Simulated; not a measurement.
# SnTe: the effect of functional

Crystal: SnTe.

```
Te Sn
1.0
     0.00000    3.61115    3.61115
     3.61115    0.00000    3.61115
     3.61115    3.61115    0.00000
Te Sn
1 1
Direct
  0.25000 0.25000 0.25000
  0.00000 0.00000 0.00000
```

Measurements of this composition are mostly on another form, of space group No. 225.

Alike in all runs:

| Item | Value |
| --- | --- |
| Program | unnamed code |
| Task | band structure |
| Potentials or basis | all-electron LAPW, scalar-relativistic |
| Cutoff | 189 eV (chosen from the basis error) |
| Basis error allowed | 0.001 eV/atom |
| k mesh | 7 × 7 × 7 |
| Occupations | fermi-dirac, width 0.05 eV |
| Spin | no spin polarisation |

| functional | pressure (GPa) |
| --- | --- |
| PBEsol | -1.4 |
| LDA | -2.2 |
| r2SCAN | ? |

Problem. What does the run with functional r2SCAN give?

Solution. Pressure -0.6 GPa.

Time and hardware: 3 timed runs behind this (inputs of 2 atoms) took 15 to 24 s of wall time each, on one thread of Intel Xeon Platinum 8375C (Ice Lake). The hosts were shared with other jobs. The program was a development build.
